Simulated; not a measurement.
The system is YN.

```
Y N
1.0
     0.00000    2.64799    2.64799
     2.64799    0.00000    2.64799
     2.64799    2.64799    0.00000
Y N
1 1
Direct
  0.00000 0.00000 0.00000
  0.25000 0.25000 0.25000
```

The cell comes from a database or a generator and needn't be the stable form of this composition.

| Quantity | Value |
| --- | --- |
| Program | unnamed code |
| Task | relaxation of cell and atoms |
| Functional | revPBE |
| Dispersion | D4 |
| Potentials or basis | built-in PAW |
| Cutoff | 420 eV (not typed: the program's choice for these potentials) |
| k mesh | 9 × 9 × 9 |
| Occupations | fermi-dirac, width 0.05 eV |
| Spin | no spin polarisation |

At the start: volume 18.57 Å³/atom.

Task: Where does the relaxation end?

Result: It ends after 7 steps and the volume is 17.92 Å³/atom (-3.5 %); space group F-43m (No. 216, to 0.05 Å).

Step by step:
```csv
step,energy change (eV),largest force (eV/Å),volume (Å³)
1,0.0000,0.0000,37.13
2,-0.0146,0.0000,35.30
3,-0.0169,0.0000,35.89
4,-0.0170,0.0000,35.86
5,-0.0156,0.0000,35.86
6,-0.0156,0.0000,35.84
7,-0.0156,0.0000,35.84
```

Final structure:
```yaml
crystal:
  lattice:
    - [0.00000, 2.61686, 2.61686]
    - [2.61686, 0.00000, 2.61686]
    - [2.61686, 2.61686, 0.00000]
  atoms:
    - { symbol: Y, position: [0.00000, 0.00000, 0.00000] }
    - { symbol: N, position: [0.25000, 0.25000, 0.25000] }
```

Caveat: the plane-wave basis is chosen anew once the cell has moved, so the energies of steps on either side of that aren't comparable; the PAW data sets come from PBE, with cores solved anew for the run's functional, which leaves a small shift of forces and pressure.

The revPBE+D4 cell relaxation behind this (2 atoms in its input) needed 7.5 s of wall time on 2 threads of Arm Neoverse V2, with a peak memory of 0.32 GiB. The command was `dft run input.yaml --threads 2 --pin off --max-ram 5632MiB --backend cpu --events-out ev --progress --plain --runs-dir out`. The host was shared with other jobs. The program was a development build.
